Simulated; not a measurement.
CrAgS₂ (R3m): energy against the cell's spin moment

```
Cr Ag S
1.0
     1.74870    1.00961    6.82700
    -1.74870    1.00961    6.82700
     0.00000   -2.01922    6.82700
Cr Ag S
1 1 2
Direct
  0.00000 0.00000 0.00000
  0.15600 0.15600 0.15600
  0.27130 0.27130 0.27130
  0.73410 0.73410 0.73410
```

Geometry: a measured structure from COD (the entry's cell lengths or inner coordinates differ somewhat from later room-temperature determinations); nothing is relaxed.

Common settings: LDA, 11×11×11 k mesh, Fermi–Dirac smearing of 0.08 eV. PAW means the program on its default frozen-core files; LAPW is all-electron LAPW. Site moments are integrated in spheres about the atoms, whose radii differ between the methods. Start moments of the first PAW run (μB): Cr1 3.

Each run fixes M = N↑ − N↓ with two Fermi levels; the holding field B = (E_F↑ − E_F↓)/2μB is the slope of the free energy against M over μB. Energies count from each method's free run. The held moment starts on the atoms that carry the free run's moments.

The free PAW run: Site moments (μB): Cr1 2.63, Ag2 0.01, S3 -0.05, S4 -0.01. Cell moment 2.99 μB.

| M (μB/cell) | ΔF PAW (meV/cell) | ΔF LAPW (meV/cell) | B, PAW (T) | largest site moment, PAW (μB) | pressure, PAW (GPa) |
| --- | --- | --- | --- | --- | --- |
| 0.00 | +766.7 | +769.5 | – | 0.00 | -12.8 |
| 0.75 | +677.4 | – | -3345 | 0.76 | -12.4 |
| 1.50 | +485.6 | +487.5 | -5516 | 1.50 | -11.4 |
| 2.09 | +279.0 | +280.3 | -6387 | 2.01 | -10.0 |
| 2.54 | +116.0 | – | -5874 | 2.34 | -8.7 |
| 3.29 | +198.3 | – | +14811 | 2.71 | -6.5 |
| 3.59 | +485.4 | – | +18106 | 2.79 | -5.7 |
| 4.04 | +1009.6 | – | +22007 | 2.91 | -4.3 |

Against an unpolarised PAW run, spin polarisation gains 191.7 meV per atom; the pressure goes from -12.8 to -7.1 GPa, the usual magnetovolume effect: the magnetic state wants the larger volume.

Separate runs put a uniform field on the spins (g = 2):

| field (T) | M PAW (μB/cell) | M LAPW (μB/cell) |
| --- | --- | --- |
| 300 | 2.993 | 2.993 |
| 600 | 2.994 | – |

The rows needn't lie on one branch: at M = 0 the run is unmagnetised, so slopes across such rows needn't follow B.

The PAW files were made with PBE; the program remakes their cores once for the run's functional and then keeps them frozen. The runs typed with the search for lower states off end where their start leads. These are results for the start and cell typed. The real compound can order otherwise, in a larger cell, or not at all, since semilocal functionals at zero temperature often overstate magnetism.

Cost: 17 timed runs behind this (inputs of 4 atoms) took 17 s to 7.2 min of wall time each (median 53 s), on 2 threads of Arm Neoverse V1. Launch command: `dft run input.yaml --threads 2 --pin off --max-ram 6144MiB --backend cpu --events-out ev --progress --plain --runs-dir out`. The hosts were shared, and the program was a development build.
